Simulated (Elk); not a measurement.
An Elk run on GdSe with settings drawn from a wide range, so not all are converged; totals and levels move with the basis, and no second program has checked them. Theory: Elk 11.2.3 with local patches, DFT, LDA (Perdew-Zunger), all-electron APW+lo, Dirac cores, scalar-relativistic bands. Elk's input is in atomic units.

Command: `OMP_NUM_THREADS=1 elk` The run took 0.02 s on 1 thread of Arm Neoverse N1 (shared host), peak memory 0.04 GiB.

```
tasks
  0
  110
  115
  15
  10
  21

xctype
  2

rgkmax
  6

gmaxvr
  12

lmaxapw
  8

lmaxo
  6

lmaxi
  3

nrmtscf
  2.5

nempty
  4

epspot
  1e-06

epsengy
  1e-05

maxscl
  60

swidth
  0.001

stype
  3

lradstp
  2

mixtype
  3

hmaxvr
  4

nxoapwlo
  1

reducebf
  0.5

spinpol
  .true.

tforce
  .true.

autolinengy
  .true.

sppath
  './'

avec
  0.00000000000 5.50205227306 5.50205227306
  5.50205227306 0.00000000000 5.50205227306
  5.50205227306 5.50205227306 0.00000000000

atoms
  2
  'Gd.in'
  1
  0.000000000000 0.000000000000 0.000000000000   0.000 0.000 -2.000
  'Se.in'
  1
  0.500000000000 0.500000000000 0.500000000000   0.000 0.000 0.000

ngridk
  7 7 7

wplot
  120 100 1
  -0.55 0.3

plot1d
  8 30
  0.0000000000 0.0000000000 0.0000000000
  0.5000000000 0.0000000000 0.5000000000
  0.6250000000 0.2500000000 0.6250000000
  0.3750000000 0.3750000000 0.7500000000
  0.0000000000 0.0000000000 0.0000000000
  0.5000000000 0.5000000000 0.5000000000
  0.5000000000 0.2500000000 0.7500000000
  0.5000000000 0.0000000000 0.5000000000
```

Muffin-tin radii in the species files: Gd 2.18, Se 1.87 bohr.

The cell is the one relaxed in the Materials Project (mp-510404), not relaxed further here; entries there can be hypothetical.

Question: What does the run give?

Answer: It refused before any iteration.
```
Error(init0): requested spin-polarised run with spin-unpolarised
 exchange-correlation functional
```
